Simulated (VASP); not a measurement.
In2Pt:

```
CELL_PARAMETERS angstrom
0.00000 3.20565 3.20565
3.20565 0.00000 3.20565
3.20565 3.20565 0.00000
ATOMIC_POSITIONS crystal
In 0.25000 0.25000 0.25000
In 0.75000 0.75000 0.75000
Pt 0.00000 0.00000 0.00000
```

The cell comes from a database or a generator and needn't be the stable form of this composition.

- Program: VASP 6.6.1
- Task: relaxation of cell and atoms
- Functional: PBE
- Potentials or basis: VASP PAW PBE potentials, release 64 (In_d, Pt)
- Cutoff: 600 eV
- k mesh: 6 × 6 × 6
- Occupations: gaussian, width 0.1 eV
- Spin: no spin polarisation

At the start: pressure 3.2 GPa; volume 21.96 Å³/atom.

Q: How do energy, volume and symmetry change on relaxing?

A: Over 3 steps the energy falls by 7.0 meV/atom and the volume is 22.69 Å³/atom (+3.3 %); space group Fm-3m (No. 225, to 0.05 Å).

Step by step:
| step | energy change (eV) | largest force (eV/Å) | pressure (GPa) | volume (Å³) |
| --- | --- | --- | --- | --- |
| 1 | 0.0000 | 0.0000 | 3.23 | 65.88 |
| 2 | -0.0028 | 0.0000 | -2.66 | 70.19 |
| 3 | -0.0211 | 0.0000 | 0.02 | 68.06 |

Final structure:
```cif
data_structure
_symmetry_space_group_name_H-M 'P 1'
_symmetry_Int_Tables_number 1
_cell_length_a 4.5829
_cell_length_b 4.5829
_cell_length_c 4.5829
_cell_angle_alpha 60.000
_cell_angle_beta 60.000
_cell_angle_gamma 60.000
_cell_volume 68.06
loop_
_atom_site_label
_atom_site_type_symbol
_atom_site_fract_x
_atom_site_fract_y
_atom_site_fract_z
_atom_site_occupancy
In1 In 0.25000 0.25000 0.25000 1
In2 In 0.75000 0.75000 0.75000 1
Pt1 Pt 0.00000 0.00000 0.00000 1
```

Time and hardware: the PBE cell relaxation behind this (3 atoms in its input) needed 73 s of wall time on one MPI rank of Intel Xeon Platinum 8259CL (Skylake/Cascade Lake). Command: `mpirun -np 1 vasp_std > vasp.out`. The host was shared with other jobs.
